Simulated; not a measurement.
HfS2:

```
Hf S
1.0
     3.63966    0.00000    0.00000
    -1.81983    3.15204    0.00000
     0.00000    0.00000    6.05556
Hf S
1 2
Cartesian
  0.0000 0.0000 0.0000
  0.0000 2.1014 1.4294
  1.8198 1.0507 4.6262
```

The cell is a database's computed one.

Base run:

```yaml
Program: an electronic-structure code
Functional: LDA
Potentials_or_basis: built-in PAW
Cutoff: "420 eV (not typed: the program's choice for these potentials)"
k_mesh: 8 × 8 × 5
Occupations: fermi-dirac, width 0.05 eV
Spin: no spin polarisation
```

Its results: band gap on the k mesh 1.04 eV, indirect (least direct gap 1.76 eV); pressure -3.9 GPa; largest force 0.212 eV/Å.

Problem. After a change of settings the same cell gave: band gap on the k mesh 1.52 eV, indirect (least direct gap 2.27 eV); pressure 0.7 GPa; largest force 0.071 eV/Å. Which change was it?
A. functional from LDA to PBE
B. functional from LDA to PBE; occupations from fermi-dirac, width 0.05 eV to gaussian, width 0.029 eV
C. functional from LDA to PBEsol
D. functional from LDA to r2SCAN; cutoff from 420 eV (not typed: the program's choice for these potentials) to 500 eV (not typed: the program's choice for these potentials)

Solution. D.

r2SCAN gives the wider gap, since meta-GGAs in the generalised Kohn-Sham scheme recover part of the derivative discontinuity.

Caveats: spin-orbit coupling is left out, which moves the levels of the heavy elements; the PAW data sets come from PBE, with cores solved anew for the run's functional, which leaves a small shift of forces and pressure.

Wall times with 3 atoms in the input: PBE single point (4 runs), 6.4 to 9.4 s each; PBEsol band structure, 8.9 s; LDA band structure, 9 s; PBE band structure, 14 s; r2SCAN band structure, 30 s; LDA band structure with spin-orbit coupling, 72 s. They ran on 2 threads of Intel Xeon at 2.5 GHz (Skylake/Cascade Lake). This isn't a like-for-like benchmark. The hosts were shared with other jobs. The program was a development build.
